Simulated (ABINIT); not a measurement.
## MgTe in ABINIT: the effect of functional

The system is MgTe.

```
Te Mg
1.0
     4.52000    0.00000    0.00000
    -2.26000    3.91443    0.00000
     0.00000    0.00000    7.33000
Te Mg
2 2
Cartesian
  2.2600 1.3048 6.4870
  0.0000 2.6096 2.8220
  2.2600 1.3048 3.6650
  0.0000 2.6096 0.0000
```

Alike in all runs:

```yaml
Program: ABINIT 10.8.3 (patched build)
Task: band structure
Cutoff: 517 eV
k_mesh: 7 × 7 × 4
Occupations: fermi-dirac, width 0.05 eV
Spin: no spin polarisation
```

Q: One run gave: gap on the mesh 2.44 eV; pressure 1.1 GPa; largest force 0.23 eV/Å. Which functional did it use?
A. LDA
B. PBE
C. PBEsol

A: C.

| functional | potentials or basis | gap on the mesh (eV) | pressure (GPa) | largest force (eV/Å) |
| --- | --- | --- | --- | --- |
| PBE | JTH PAW PBE v2.0 | 2.56 | 2.3 | 0.24 |
| LDA | JTH PAW LDA v2.0 | 2.32 | -0.2 | 0.22 |
| PBEsol | JTH PAW PBE v2.0 | 2.44 | 1.1 | 0.23 |

Caveats: spin-orbit coupling is left out, which moves the levels of the heavy elements; the PAW data sets were made with another functional, which shifts forces and pressure a little (some runs).

Wall time of the runs with 4 atoms in the input: LDA band structure, 2.8 min; PBE band structure, 2.9 min; PBEsol band structure, 3 min. They ran on one thread of Arm Neoverse V1. Launch command: `abinit run.abi > log 2>&1`. This isn't a like-for-like benchmark. The hosts were shared with other jobs.
